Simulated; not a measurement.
How GaN makes room for isovalent impurities on Ga

Calculated with a plane-wave PAW code (scalar-relativistic, PAW set soft_2), PBE, not measured. One Ga atom in a supercell of 36 atoms is replaced by an element of the same valence, at the host's cell, and the atoms relax from the perfect sites. The crystal:

```cif
data_structure
_symmetry_space_group_name_H-M 'P6_3mc'
_symmetry_Int_Tables_number 186
_cell_length_a 3.2184
_cell_length_b 3.2184
_cell_length_c 5.2431
_cell_angle_alpha 90.000
_cell_angle_beta 90.000
_cell_angle_gamma 120.000
_cell_volume 47.03
loop_
_atom_site_label
_atom_site_type_symbol
_atom_site_symmetry_multiplicity
_atom_site_Wyckoff_symbol
_atom_site_fract_x
_atom_site_fract_y
_atom_site_fract_z
_atom_site_occupancy
Ga1 Ga 2 b 0.66667 0.33333 0.49913 1
N1 N 2 b 0.66667 0.33333 0.87587 1
```

r is the ionic radius for 6-fold coordination (Shannon 1976; Ga: 0.62 Å), d the mean distance to the 4 N around the site (1.97 Å in the host), and E the energy that the cell gains by relaxing. Runs that failed or are kept aside for tests aren't shown.

```
impurity  r (Å)  d (Å)  E (eV)
      Al  0.535   1.92    0.10
      Sc  0.745   2.06    0.40
      In   0.80   2.12    1.00
      Lu  0.861   2.14    1.36
       Y   0.90   2.18    2.18
      Gd  0.938      ?       ?
      Bi   1.03   2.28    3.44
      La  1.032   2.29    5.03
```

Q: What bond length does the trend give for Gd, and what did the calculation find?

A: A straight line d = a + b r through the 7 complete rows: the means are r = 0.843 and d = 2.141 Å; the sum of (r − mean)² is 0.1806 and that of (r − mean)(d − mean) is 0.1333, so b = 0.74 and a = 1.52 Å. The rows lie within 0.01 Å of it. For Gd the line gives 2.21 Å; the calculation gave 2.20 Å. At the radius of Ga itself the line gives 1.98 Å, against 1.97 Å in the host. The bonds take up about 74 % of the difference in radius; the lattice around the impurity holds them back.

Q: Does the gain follow the square of the size difference?

A: An elastic picture has E grow as (r − r(Ga))². The best factor is 25.3 eV/Å², which follows the rows (R² = 0.93; worst Bi, 4.26 against 3.44 eV) and gives 2.56 eV for Gd; the calculation gave 2.60 eV.

Caveats: Gd without a U keeps its half-filled shell, but its 4f levels lie too near the Fermi level; atoms kept the symmetry of the start, so a distorted state could lie lower; open f or d shells may hold a state above the lowest; small supercell, so strains of neighbouring images add up.

Timing: 14 of the runs behind this (inputs of 4 to 36 atoms) took 1.5 to 69 s of wall time each (median 25 s), on 8 threads of Arm Neoverse V1. For example: PBE single point (2 runs, 36 atoms), 3.7 to 4.1 s each; PBE cell relaxation (2 runs, 4 atoms), 5.6 to 6.5 s each; PBE relaxation (8 runs, 36 atoms), 21 to 69 s each. Launch command: `dft run input.yaml --threads 8 --pin off --max-ram 16384MiB --backend cpu --events-out ev --progress --plain --runs-dir out`. Each time covers all that its run computed. The machines were shared, and the program was a development build.
